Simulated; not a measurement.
Ta$_{2}$C (P-3m1), rigid cleavage

Theory: DFT PBEsol, scalar-relativistic, plane waves, PAW. Cutoff 420 eV, Γ-centred 17×17×5 k-points, Gaussian smearing of 0.15 eV. Spin–orbit coupling is left out, which can shift energies with elements as heavy as these. No spin polarisation. Energies are free energies at this smearing, counted from the undisturbed cell; pressure is positive in compression.

The starting cell (relaxed at this level):

```
Ta C
1.0
    -1.54765   -2.68061    0.00000
     1.54765   -2.68061    0.00000
     0.00000    0.00000    9.84216
Ta C
4 2
Direct
  0.66667 0.66667 0.87644
  0.66667 0.66667 0.37644
  0.33333 0.33333 0.12356
  0.33333 0.33333 0.62356
  0.00000 0.00000 0.75000
  0.00000 0.00000 0.25000
```

The cut lies on the cell's a–b face, a (0 0 1) plane (indices in the standard cell, whose axes needn't be the Cartesian ones shown) of area 8.30 Å², between layers 2.43 Å apart. Vector c is lengthened by d along the normal with the atoms' Cartesian places fixed: one unrelaxed cut a cell. The cell is metallic on the mesh throughout.

Task: Over the sampled range (-0.30 to 6.00), is the undisturbed cell the lowest point?

Result: Yes, every other sampled point lies higher.

The scan:

```
d (Å) energy (J/m²)
-0.30           0.91
-0.15           0.20
 0.00           0.00
 0.25           0.40
 0.50           1.28
 0.75           2.29
 1.00           3.23
 1.50           4.65
 2.00           5.49
 3.00           6.14
 4.50           6.26
 6.00           6.26
```

Cost: 12 runs of about 5.3 core-minutes in all, on Intel Xeon Platinum 8259CL (Skylake/Cascade Lake) (shared hosts).